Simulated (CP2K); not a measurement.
Crystal: SiO2.

```
CELL_PARAMETERS angstrom
4.91656 0.00000 0.00000
-2.45828 4.25786 0.00000
0.00000 0.00000 5.43163
ATOMIC_POSITIONS crystal
Si 0.46880 0.00000 0.66667
Si 0.53120 0.53120 0.00000
Si 0.00000 0.46880 0.33333
O 0.73144 0.14454 0.45218
O 0.85546 0.58690 0.11885
O 0.41310 0.26856 0.78551
O 0.26856 0.41310 0.21449
O 0.58690 0.85546 0.88115
O 0.14454 0.73144 0.54782
```

The cell comes from a database or a generator and needn't be the stable form of this composition.

Base run:

| Item | Value |
| --- | --- |
| Program | CP2K 2026.2 |
| Functional | PBE |
| Potentials or basis | POTENTIAL_UZH Si GTH-PBE-q4, O GTH-PBE-q6; DZVP-MOLOPT-PBE-GTH basis |
| Density cutoff | 11565 eV |
| k mesh | 5 × 5 × 4 |
| Occupations | fermi-dirac, width 0.05 eV |
| Spin | no spin polarisation |

Its results: band gap on the k mesh 6.53 eV, indirect (least direct gap 6.83 eV); pressure 5.5 GPa; largest force 0.360 eV/Å.

Problem. The run is repeated on the same cell with these changes: functional from PBE to LDA. What comes out?

Solution. Band gap on the k mesh 6.31 eV, indirect (least direct gap 6.63 eV); pressure 4.0 GPa; largest force 0.427 eV/Å.

LDA binds more tightly than PBE, so the same cell stands under less pressure.

Caveats: an odd mesh through Γ misses points on the zone boundary, where band edges often lie; the basis of atomic orbitals isn't converged, which shifts pressures, moduli and gaps; the potentials were made for another functional, which shifts forces and pressure (some runs).

Wall-clock times with 9 atoms in the input: LDA single point, 1.7 min; PBE single point, 1.9 min. They ran on one thread of Intel Xeon 6975P-C (Granite Rapids). Launch command: `OMP_NUM_THREADS=1 cp2k.psmp -i sio2_scf.inp -o sio2_scf.out`. This isn't a like-for-like benchmark. The hosts were shared, so the times are rough.
